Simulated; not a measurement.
K2PaF7, one structure, two calculations

Cell: a COD entry, ions relaxed with PBE at fixed cell.

```xyz
20
Lattice="6.8800 -3.3710 0.0000 6.8800 3.3710 0.0000 -4.6916 0.0000 6.6581" Properties=species:S:1:pos:R:3 pbc="T T T"
K     3.2805    0.0499    1.6986
K     8.1337    0.0499    1.6305
K     5.7879   -0.0499    4.9595
K     0.9347   -0.0499    5.0276
Pa    5.7071   -3.2065    1.6645
Pa    3.3613    3.2065    4.9936
F     5.7071   -0.9963    1.6645
F     3.3613    0.9963    4.9936
F     5.2705   -2.4518    3.7750
F     1.4521   -2.4518    6.2122
F     3.7979    2.4518    2.8832
F     7.6163    2.4518    0.4459
F     5.0060    1.8617    0.4462
F     6.4082    1.8617    2.8829
F     4.0624   -1.8617    6.2119
F     2.6603   -1.8617    3.7753
F    10.6230    0.7830    0.9753
F     0.7912    0.7830    2.3538
F    -1.5546   -0.7830    5.6828
F     8.2772   -0.7830    4.3043
```

Atom numbers follow the list; atoms alike are taken as one site, whose name carries the number of the first.

First run. Method: Kohn–Sham DFT, PBE, plane waves and PAW, scalar-relativistic, 420 eV cutoff, Γ-centred 4×4×3 k-points, Fermi–Dirac smearing 0.02 eV.

| site | atom | V_zz (10²¹ V/m²) | η |
| --- | --- | --- | --- |
| K | 1 | -1.34 | 0.89 |
| Pa | 5 | 49.6 | 0.33 |
| F7 | 7 | 4.18 | 0.35 |
| F9 | 9 | 4.35 | 0.93 |
| F13 | 13 | 3.69 | 0.41 |
| F17 | 17 | 3.85 | 0.68 |

Second run. The same atoms and settings, except that the functional is r2SCAN and the cutoff is 500 eV.

Problem. Given the first result, estimate the second.

Solution. 

```tsv
site	atom	V_zz	η	change of V_zz
K	1	-1.45	0.87	-0.11
Pa	5	50.5	0.34	+0.83
F7	7	4.41	0.31	+0.23
F9	9	4.37	0.91	+0.02
F13	13	3.89	0.39	+0.20
F17	17	4.07	0.69	+0.22
```

The largest change of V_zz is on Pa, from 49.6 to 50.5. In per cent, |V_zz| changes by +8 on K, +2 on Pa, 0 to +6 on F (all sites that start above 0.5).

Spin–orbit coupling is left out, which shifts gradients on Pa by tens of per cent.

Cost: of two timed runs behind this (inputs of 20 atoms), the shorter took 90 s of wall time and the longer 96 s, on one thread of Intel Xeon 6975P-C (Granite Rapids). Launch command: `dft run input.yaml --threads 1 --pin off --max-ram 3072MiB --backend cpu --events-out ev --progress --plain --runs-dir out`. The hosts were shared, and the program was a development build.
